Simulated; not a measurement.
P₂O₅: field gradients at two levels of theory

Cell: a computed structure from the Materials Project (it need not be an observed phase).

Space group Pnma (No. 62); a = 9.1916, b = 4.8900, c = 7.2068 Å.

| site | Wyckoff | site symmetry | x | y | z |
| --- | --- | --- | --- | --- | --- |
| P1 | 4c | .m. | 0.2454 | 0.2500 | 0.7147 |
| P5 | 4c | .m. | 0.4016 | 0.2500 | 0.3502 |
| O9 | 4c | .m. | 0.2788 | 0.2500 | 0.5008 |
| O13 | 4c | .m. | 0.3645 | 0.2500 | 0.8446 |
| O17 | 4c | .m. | 0.5523 | 0.2500 | 0.4104 |
| O21 | 8d | 1 | 0.1390 | 0.9985 | 0.7236 |

One atom of each set is listed.

First run. Computed with an electronic-structure code: DFT, PBE, plane waves and PAW, scalar-relativistic, 420 eV cutoff, Γ-centred 3×4×3 k-points, Fermi–Dirac smearing 0.02 eV.

```json
{"site": "P1", "V_zz (10²¹ V/m²)": "-6.26", "η": "0.03"}
{"site": "P5", "V_zz (10²¹ V/m²)": "-7.05", "η": "0.19"}
{"site": "O9", "V_zz (10²¹ V/m²)": "14.92", "η": "0.20"}
{"site": "O13", "V_zz (10²¹ V/m²)": "6.79", "η": "0.15"}
{"site": "O17", "V_zz (10²¹ V/m²)": "7.86", "η": "0.15"}
{"site": "O21", "V_zz (10²¹ V/m²)": "14.87", "η": "0.23"}
```

Second run. The same atoms and settings, except that the functional is r2SCAN and the cutoff is 500 eV.

Q: Given the first result, estimate the second.

A: 

| site | V_zz | η | change of V_zz |
| --- | --- | --- | --- |
| P1 | -6.69 | 0.03 | -0.43 |
| P5 | -7.43 | 0.19 | -0.38 |
| O9 | 15.13 | 0.21 | +0.21 |
| O13 | 6.88 | 0.16 | +0.09 |
| O17 | 8.02 | 0.17 | +0.16 |
| O21 | 15.12 | 0.23 | +0.25 |

The largest change of V_zz is on P1, from -6.26 to -6.69. In per cent, |V_zz| changes by +5 to +7 on P, +1 to +2 on O (all sites that start above 0.5).

For the first run: At this cell the PBE pressure is 9 GPa, so with PBE the cell would grow if it were relaxed. The entry's cell may itself be off. The largest force is 1.1 eV/Å, so the atoms aren't at the calculated equilibrium and relaxing them would move these values.

Of two timed runs behind this (inputs of 28 atoms), the shorter took 31 s of wall time and the longer 59 s, on one thread of Intel Xeon Platinum 8488C (Sapphire Rapids). Launch command: `dft run input.yaml --threads 1 --pin off --max-ram 2560MiB --backend cpu --events-out ev --progress --plain --runs-dir out`. The hosts were shared with other jobs. The program was a development build.
